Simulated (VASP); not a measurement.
# Mo4P3 in VASP: reference runs

Reference runs on Mo4P3: the cell as given.

Program: VASP 6.6.1. These are calculated values, not measurements. Logs are shortened: lines on timing, memory, paths and dates and some standing lists are left out, and cuts for length are marked.

## 1. The undisturbed slab

The cell holds a slab with vacuum, 7 atoms: a = 3.223 Å, b = 3.223 Å, c = 24.573 Å, α = 90.00°, β = 90.00°, γ = 120.00°.

## 2. Single point, PBE (the (0 0 1) slab of MoP, cut from the database cell, not relaxed)

The input, INCAR:

```
SYSTEM = Mo4P3
PREC = Accurate ; ENCUT = 520
EDIFF = 1E-7 ; ISMEAR = -1
SIGMA = 0.05 ; LREAL = .False.
LASPH = .True. ; NELM = 80
ALGO = Normal ; ISIF = 2
LWAVE = .False. ; LCHARG = .False.
LDIPOL = .True. ; IDIPOL = 3
DIPOL = 0.5 0.5 0.500 ; GGA = PE
NBANDS = 44
```

The input, KPOINTS:

```
regular mesh
0
Gamma
  10 10 1
  0 0 0
```

The input, POSCAR:

```
Mo4P3
1.0
    3.2230000534      0.0000000000      0.0000000000
   -1.6115000267      2.7911999227      0.0000000000
    0.0000000000      0.0000000000     24.5730000000
Mo P
4 3
Direct
    0.0000000000      0.0000000000      0.3052130387
    0.0000000000      0.0000000000      0.4350710129
    0.0000000000      0.0000000000      0.5649289871
    0.0000000000      0.0000000000      0.6947869613
    0.3333333333      0.6666666666      0.3701420258
    0.3333333333      0.6666666666      0.5000000000
    0.3333333333      0.6666666666      0.6298579742
```

Potentials or basis: VASP PAW PBE potentials, release 64 (Mo_sv, P).

The run is started by

```console
> cat potpaw_PBE.64/Mo_sv/POTCAR potpaw_PBE.64/P/POTCAR > POTCAR
> mpirun -np 1 vasp_std > vasp.out
```

OUTCAR:

```text
SYSTEM = Mo4P3
   PREC = Accurate
   ENCUT = 520
   EDIFF = 1E-7
   ISMEAR = -1
   LREAL = .False.
   LASPH = .True.
   NELM = 80
   ISIF = 2
   GGA = PE

 ion  position               nearest neighbor table
   1  0.000  0.000  0.305-   5 2.45   5 2.45   5 2.45   2 3.19
   2  0.000  0.000  0.435-   6 2.45   5 2.45   6 2.45   6 2.45   5 2.45   5 2.45   3 3.19   1 3.19

   3  0.000  0.000  0.565-   6 2.45   7 2.45   6 2.45   6 2.45   7 2.45   7 2.45   2 3.19   4 3.19

   4  0.000  0.000  0.695-   7 2.45   7 2.45   7 2.45   3 3.19
   5  0.333  0.667  0.370-   1 2.45   2 2.45   1 2.45   1 2.45   2 2.45   2 2.45
   6  0.333  0.667  0.500-   2 2.45   3 2.45   2 2.45   3 2.45   2 2.45   3 2.45
   7  0.333  0.667  0.630-   4 2.45   3 2.45   4 2.45   4 2.45   3 2.45   3 2.45

  LATTYP: Found a hexagonal cell.
 ALAT       =     3.2230000534
 C/A-ratio  =     7.6242629826

  Lattice vectors:

 A1 = (   3.2230000534,   0.0000000000,   0.0000000000)
 A2 = (  -1.6115000267,   2.7911999227,   0.0000000000)
 A3 = (   0.0000000000,   0.0000000000,  24.5730000000)

Analysis of symmetry for initial positions (statically):
=====================================================================
 Subroutine PRICEL returns:
 Original cell was already a primitive cell.

 Routine SETGRP: Setting up the symmetry group for a
 hexagonal supercell.

 Subroutine GETGRP returns: Found 12 space group operations
 (whereof 12 operations were pure point group operations)
 out of a pool of 24 trial point group operations.

The static configuration has the point symmetry D_3h.

Analysis of symmetry for dynamics (positions and initial velocities):
=====================================================================
 Subroutine PRICEL returns:
 Original cell was already a primitive cell.

 Routine SETGRP: Setting up the symmetry group for a
 hexagonal supercell.

 Subroutine GETGRP returns: Found 12 space group operations
 (whereof 12 operations were pure point group operations)
 out of a pool of 24 trial point group operations.

The dynamic configuration has the point symmetry D_3h.

 Subroutine INISYM returns: Found 12 space group operations
 (whereof 12 operations are pure point group operations),
 and found     1 'primitive' translations

----------------------------------------------------------------------------------------

                                     Primitive cell
[... 100 lines left out ...]
   PSTRESS=    0.0 pullay stress
   NELECT =      71.0000    total number of electrons
   NUPDOWN=      -1.0000    fix difference up-down
   EMIN   =  10.00;   EMAX   =-10.00  energy-range for DOS
   EFERMI =   0.00;   METHOD = LEGACY
   ISMEAR =    -1;   SIGMA  =   0.05  broadening in eV -4-tet -1-fermi 0-gaus
   EFERMI_NEDOS =   21; number of points for ismear=-14 and -15
   IALGO  =     38    algorithm
   IMIX   =      4    mixing-type and parameters
     AMIX     =   0.40;   BMIX     =  1.00
     AMIX_MAG =   1.60;   BMIX_MAG =  1.00
  volume/ion in A,a.u.               =      31.58       213.11
  Fermi-wavevector in a.u.,A,eV,Ry     =   1.121135  2.118637 17.101748  1.256943
  Thomas-Fermi vector in A             =   2.257786
   LORBIT       =      0    0 simple, 1 ext, 2 COOP (PROOUT), +10 PAW based schemes
   GGA     = PE    functional components
   LHFCALC =     F    Hartree Fock is set to
   AEXX    =    0.0000 exact exchange contribution
   IVDW    =     0    specifies the selected vdW correction
   LEPSILON=     F    determine dielectric tensor
   LRPA    =     F    only Hartree local field effects (RPA)
 non-spin polarized calculation
  energy-cutoff  :      520.00
  volume of cell :      221.06
 maximum number of plane-waves:      6016
 NGX is ok and might be reduce to    24
   NGX = 11   NGY = 11   NGZ = 91

 dipolmoment           0.000000      0.000000      0.000000 electrons x Angstroem

 number of electron      70.9999995 magnetization

 dipolmoment           0.000000      0.000000     -0.000000 electrons x Angstroem

 Free energy of the ion-electron system (eV)
  ---------------------------------------------------
  ext. energy  EPLUGINS =         0.00000000
  ---------------------------------------------------
  free energy    TOTEN  =       -60.08518519 eV

  energy without entropy =      -60.03128136  energy(sigma->0) =      -60.05823327

 E-fermi :   3.2458     XC(G=0):  -6.8223

 val. band max:        3.2046069679   @ k =   0.4000   0.0000   0.0000
 cond. band min:       3.2509000048   @ k =   0.1000   0.0000   0.0000
 fundamental gap:      0.0462930369
 Fermi energy:         3.2458369645

 k-point     1 :       0.0000    0.0000    0.0000
  band No.  band energies     occupation
      1     -57.9200      2.00000
      2     -57.9098      2.00000
      3     -57.7268      2.00000
      4     -57.7268      2.00000
      5     -32.3060      2.00000
      6     -32.1781      2.00000
[... 647 lines left out ...]
     43       6.0649      0.00000
     44       6.4002      0.00000

------------------------ aborting loop because EDIFF is reached ----------------------------------------

 vacuum level on the upper side and lower side of the slab       (xc-potential included)        -0.128        -0.128

  FORCE on cell =-STRESS in cart. coord.  units (eV):
  Direction    XX          YY          ZZ          XY          YZ          ZX
  --------------------------------------------------------------------------------------
  -------------------------------------------------------------------------------------
  Total       -6.4568068     -6.4568068     -3.5245216      0.0000000     -0.0000000      0.0000000
  in kB      -46.7970992    -46.7970992    -25.5447299      0.0000000     -0.0000000      0.0000000
  external PRESSURE =     -39.7129761 kB  Pullay stress =       0.0000000 kB

 VOLUME and BASIS-vectors are now :
 -----------------------------------------------------------------------------
  energy-cutoff  :      520.00
  volume of cell :      221.06
      direct lattice vectors                 reciprocal lattice vectors
     3.223000053  0.000000000  0.000000000     0.310269930  0.179134427  0.000000000
    -1.611500027  2.791199923  0.000000000     0.000000000  0.358268855  0.000000000
     0.000000000  0.000000000 24.573000000     0.000000000  0.000000000  0.040695072

 POSITION                                       TOTAL-FORCE (eV/Angst)
 -----------------------------------------------------------------------------------
      0.00000      0.00000      7.50000         0.000000      0.000000      1.799112
      0.00000      0.00000     10.69100         0.000000     -0.000000      0.128375
      0.00000      0.00000     13.88200        -0.000000      0.000000     -0.128375
      0.00000      0.00000     17.07300         0.000000     -0.000000     -1.799112
     -0.00000      1.86080      9.09550        -0.000000     -0.000000     -2.215954
     -0.00000      1.86080     12.28650         0.000000     -0.000000      0.000000
     -0.00000      1.86080     15.47750        -0.000000     -0.000000      2.215954
 -----------------------------------------------------------------------------------
    total drift:                                0.000000      0.000000     -0.000000

  FREE ENERGIE OF THE ION-ELECTRON SYSTEM (eV)
  ---------------------------------------------------
  free  energy   TOTEN  =       -60.0851851901 eV

  energy  without entropy=      -60.0312813550  energy(sigma->0) =      -60.05823327

 vacuum level on the upper side and lower side of the slab         7.387         7.387
```

OSZICAR:

```text
N       E                     dE             d eps       ncg     rms          rms(c)
DAV:   1     0.678414067370E+03    0.67841E+03   -0.41841E+04  1496   0.145E+03
DAV:   2    -0.328699039365E+02   -0.71128E+03   -0.69777E+03  1452   0.410E+02
DAV:   3    -0.639215885343E+02   -0.31052E+02   -0.30076E+02  1592   0.736E+01
[... 19 lines left out ...]
DAV:  23    -0.600851777935E+02   -0.17158E-04   -0.56089E-07   940   0.163E-03    0.236E-03
DAV:  24    -0.600851831957E+02   -0.54022E-05   -0.22880E-07   924   0.999E-04    0.968E-04
DAV:  25    -0.600851848201E+02   -0.16244E-05   -0.71522E-08   808   0.515E-04    0.229E-04
DAV:  26    -0.600851851363E+02   -0.31625E-06   -0.19446E-08   784   0.299E-04    0.130E-04
DAV:  27    -0.600851851901E+02   -0.53744E-07   -0.31244E-09   720   0.175E-04
   1 F= -.60085185E+02 E0= -.60058233E+02  d E =-.539038E-01
```

stdout:

```text
POSCAR found type information on POSCAR MoP
 POSCAR found :  2 types and       7 ions
 scaLAPACK will be used
 LDA part: xc-table for (Slater+PW92), standard interpolation
 POSCAR, INCAR and KPOINTS ok, starting setup
 FFT: planning ... GRIDC
 FFT: planning ... GRID_SOFT
 FFT: planning ... GRID
 WAVECAR not read
 entering main loop
```

Wall time 4.7 min (1 thread of Intel Xeon Platinum 8175M at 2.50GHz (Skylake/Cascade Lake), shared host); peak memory 0.37 GiB.

What came out:

```yaml
Free_energy: -60.0852 eV
Largest_force: 2.216 eV/Å
Band_gap_on_the_k_mesh: none (metal or under the smearing width)
```

Forces in eV/Å, atoms in the order of the input:
```
Mo   0.000  0.000  1.799
Mo   0.000  0.000  0.128
Mo   0.000  0.000 -0.128
Mo   0.000  0.000 -1.799
P    0.000  0.000 -2.216
P    0.000  0.000  0.000
P    0.000  0.000  2.216
```

Levels at points of the mesh, in eV from the Fermi level:
| k point | band 32 | band 33 | band 34 | band 35 | band 36 | band 37 | band 38 | band 39 |
| --- | --- | --- | --- | --- | --- | --- | --- | --- |
| (0.00, 0.00, 0.00) | -0.97 | -0.97 | -0.73 | -0.60 | -0.60 | -0.42 | 0.05 | 0.32 |
| (0.50, 0.00, 0.00) | -1.32 | -0.08 | 0.25 | 0.28 | 0.92 | 0.92 | 1.19 | 1.34 |
